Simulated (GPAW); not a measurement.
Input of a GPAW 26.7.0 run:

The input run.py:

```python
from ase import Atoms
from ase.dft.bandgap import bandgap
from ase.io import write
from ase.units import Bohr, GPa
from gpaw import GPAW, PW, setup_paths
from gpaw.elf import elf_from_dft_calculation

setup_paths.insert(0, '.')

atoms = Atoms(['Ru', 'Ru', 'Ru', 'Zr', 'Zr', 'Zr', 'P', 'P', 'P'],
              cell=[[6.4543810399, 0.0, 0.0],
                    [-3.22719052, 5.5896579463, 0.0],
                    [0.0, 0.0, 3.80104855]],
              scaled_positions=[[0.0, 0.24439269, 0.5],
                                [0.24439269, 0.0, 0.5],
                                [0.75560731, 0.75560731, 0.5],
                                [0.0, 0.58407478, 0.0],
                                [0.58407478, 0.0, 0.0],
                                [0.41592522, 0.41592522, 0.0],
                                [0.0, 0.0, 0.0],
                                [0.3333333333, 0.6666666667, 0.5],
                                [0.6666666667, 0.3333333333, 0.5]],
              pbc=True)

calc = GPAW(mode=PW(600),
            xc='PBEsol',
            kpts={'size': (5, 5, 7), 'gamma': True},
            occupations={'name': 'fermi-dirac', 'width': 0.05},
            nbands=84,
            convergence={'density': 1e-05, 'energy': 1e-05},
            maxiter=150,
            txt='gpaw.txt')
atoms.calc = calc
energy = atoms.get_potential_energy()
forces = atoms.get_forces()
stress = atoms.get_stress()
calc.write('gs.gpw')
write('result.traj', atoms)
print(f'Energy: {energy:.6f} eV')
print('Forces (eV/A):')
print(forces.round(4))
print('Stress (GPa):', (stress / GPa).round(3))
print('Fermi level:', round(calc.get_fermi_level(), 4), 'eV')
print(f'Gap: {bandgap(calc)[0]:.4f} eV, direct: {bandgap(calc, direct=True)[0]:.4f} eV')

# fields on the real-space grid
write('density.cube', atoms, data=calc.get_pseudo_density() * Bohr**3)
write('potential.cube', atoms, data=calc.get_electrostatic_potential())
write('elf.cube', atoms, data=elf_from_dft_calculation(calc).data)
```

Potentials or basis: PAW data sets generated in the run's folder for this functional, pw.

Command:

```console
$ gpaw-setup -f PBEsol P Ru Zr
$ OMP_NUM_THREADS=1 python run.py
```

Task: Estimate the pressure.

Result: -4.8 GPa.

Task: Estimate the largest force.

Result: 0.059 eV/Å.

Task: What does it give for the band gap on the k mesh?

Result: None (metal or under the smearing width).

Forces in eV/Å, atoms in the order of the input:
```
Ru   0.030 -0.051  0.000
Ru  -0.059  0.000  0.000
Ru   0.030  0.051  0.000
Zr  -0.009  0.016  0.000
Zr   0.018  0.000  0.000
Zr  -0.009 -0.016  0.000
P    0.000  0.000  0.000
P    0.000  0.000  0.000
P    0.000  0.000  0.000
```

Run time: the PBEsol single point behind this (9 atoms in its input) took 3.9 min of wall time on one thread of Arm Neoverse V1. The host was shared with other jobs.
